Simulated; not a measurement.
# Hf3Te2 polymorphs, one row open

Level of theory: DFT PBE, scalar-relativistic, plane waves, PAW. Settings: cutoff 420 eV, Γ-centred meshes spaced at most about 0.3 Å⁻¹, and about 0.25 Å⁻¹ or finer for metals (2π included), Gaussian smearing. No spin polarisation.

All energies are static (0 K, no zero-point motion). Rows are sorted by volume; energies count from the lowest form computed. Coordination counts Te atoms around Hf (those within 1.25 times the shortest such distance or 1.15 times the sum of covalent radii; a slash parts the counts of unlike sites). The table shows 5 of 6 forms computed.

```tsv
row	form	source	atoms	coordination	V (Å³/atom)	gap on mesh (eV)	ΔE (meV/atom)
1	P-3m1	invented	5	Hf 5/6	24.2	0	555
2	P-62m	invented	5	Hf 4	25.1	0	?
3	R-3c	invented	10	Hf 4	25.1	0	497
4	I4/mmm	Materials Project	5	Hf 2/4	26.1	0	0
5	Pmmm	invented	5	Hf 4	26.2	0	735
```

The cell of row 2:

```yaml
crystal:
  lattice:
    - [6.17100, 0.00000, 0.00000]
    - [-3.08550, 5.34424, 0.00000]
    - [0.00000, 0.00000, 3.79795]
  atoms:
    - { symbol: Hf, position: [0.70680, 0.00000, 0.00000] }
    - { symbol: Hf, position: [0.00000, 0.70680, 0.00000] }
    - { symbol: Hf, position: [0.29320, 0.29320, 0.00000] }
    - { symbol: Te, position: [0.33333, 0.66667, 0.50000] }
    - { symbol: Te, position: [0.66667, 0.33333, 0.50000] }
```

Task: Estimate the missing energy, and say where the row ranks.

Result: 0.42 eV/atom, which puts it above row 4 and below row 3. Counting Te atoms around Hf, row 2 has Hf 4 and the lowest form (row 4) has Hf 2/4.

Materials Project cells can be hypothetical, and an observed structure of this formula, if there is one, may be missing.

Weakly bound directions are ill-defined at this level, which has no dispersion term (I4/mmm), and this can change margins and order among such cells. These runs have no spin–orbit coupling, which can matter for Hf and Te. Cells relaxed within their symmetry can be saddle points. Some candidate types were left out of the draw beforehand, so a known form may be missing.
